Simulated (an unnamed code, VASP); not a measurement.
**SrTe: VASP beside the unnamed code**

INCAR

```
PREC     = Accurate       # precision mode
ENCUT    = 520            # plane-wave cutoff, eV
EDIFF    = 1E-6           # SCF threshold, eV
ISMEAR   = 0              # smearing method
SIGMA    = 0.05           # smearing width, eV
LREAL    = F              # projectors in reciprocal space
LASPH    = T              # aspherical terms in the spheres
NELM     = 100            # most SCF steps
ALGO     = Fast           # electronic algorithm
ISIF     = 2              # what is computed and relaxed
LWAVE    = F              # write WAVECAR
LCHARG   = T              # write CHGCAR
GGA      = PE             # functional
LELF     = T              # ELF
LVHAR    = T            
NBANDS   = 15             # bands
```

The input KPOINTS:

```
regular mesh
0
Gamma
  10 10 10
```

The input POSCAR:

```
SrTe
1.0
    4.2005256366     -0.6462347133     -0.6462347133
   -0.6462347133      4.2005256366     -0.6462347133
   -0.6462347133     -0.6462347133      4.2005256366
Sr Te
1 1
Direct
    0.0000000000      0.0000000000      0.0000000000
    0.5000000000      0.5000000000      0.5000000000
```

Input for the unnamed code:

```yaml
crystal:
  lattice:
    - [4.2005256366, -0.6462347133, -0.6462347133]
    - [-0.6462347133, 4.2005256366, -0.6462347133]
    - [-0.6462347133, -0.6462347133, 4.2005256366]
  atoms:
    - { symbol: Sr, position: [0.0, 0.0, 0.0] }
    - { symbol: Te, position: [0.5, 0.5, 0.5] }
basis:
  ecutwfc: 420
kpoints:
  mp_grid: { grid: [10, 10, 10] }
hamiltonian:
  xc: pbe
scf:
  occupations: { method: gaussian, width: 0.05 }
output:
  forces: true
  stress: true
  eigenvalues: true
```

Alike in both runs: task single point; functional PBE; k mesh 10 × 10 × 10; occupations gaussian, width 0.05 eV; no spin polarisation.

```csv
,VASP,unnamed code
version,VASP 6.6.1,unnamed code
potentials or method,"VASP PAW PBE potentials, release 64 (Sr_sv, Te)","scalar-relativistic, plane waves, PAW"
plane-wave cutoff (eV),520,420
valence electrons in the cell,16,26
```

|  | VASP | unnamed code | unnamed code less VASP |
| --- | --- | --- | --- |
| gap on the k mesh at the Fermi level (eV) | none | none | - |
| pressure (GPa) | 27.0 | 26.8 | -0.21 |
| largest component of the traceless stress (GPa) | 29.67 | 29.47 | -0.205 |

A gap of «none» marks a metal or a gap that the smearing closes. The two sets of potentials don't hold the same shells in valence.

Caveats: so large a pressure means that the cell lies far from this level's equilibrium, or that cutoff or potentials fall short (VASP). Spin-orbit coupling is left out, which matters for the levels of Te.
